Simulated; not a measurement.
YN, 2 atoms in the cell. It takes space group F-43m (No. 216, cubic). Conventional cell: a = 5.296 Å, b = 5.296 Å, c = 5.296 Å, α = 90.00°, β = 90.00°, γ = 90.00°. Y (site symmetry -43m) is surrounded by 4 N at 2.29 Å. Around N (site symmetry -43m) lie 4 Y at 2.29 Å. The cell comes from a database or a generator and needn't be the stable form of this composition.

| Item | Value |
| --- | --- |
| Program | unnamed code |
| Task | band structure |
| Functional | BLYP |
| Potentials or basis | built-in PAW |
| Cutoff | 420 eV (not typed: the program's choice for these potentials) |
| k mesh | 9 × 9 × 9 |
| Occupations | fermi-dirac, width 0.05 eV |
| Spin | no spin polarisation |
| Path | [["G", "X", "W", "K", "G", "L", "U", "W", "L", "K"], ["U", "X"]] |
| Points for each segment of the path | 14 |

Potentials or basis: built-in PAW.

The run is started by

```bash
$ dft run input.yaml --threads 2 --pin off --max-ram 5632MiB --backend cpu --events-out ev --progress --plain --runs-dir out
```

Hardware: 2 threads of Arm Neoverse V2 (shared host).

Problem. Estimate the wall time of this run.

Solution. It took 2.5 s on 2 threads of Arm Neoverse V2, on a shared host, peak memory 0.29 GiB. Counts: scf iterations 6, plane waves 725, k points 35, bands 14.
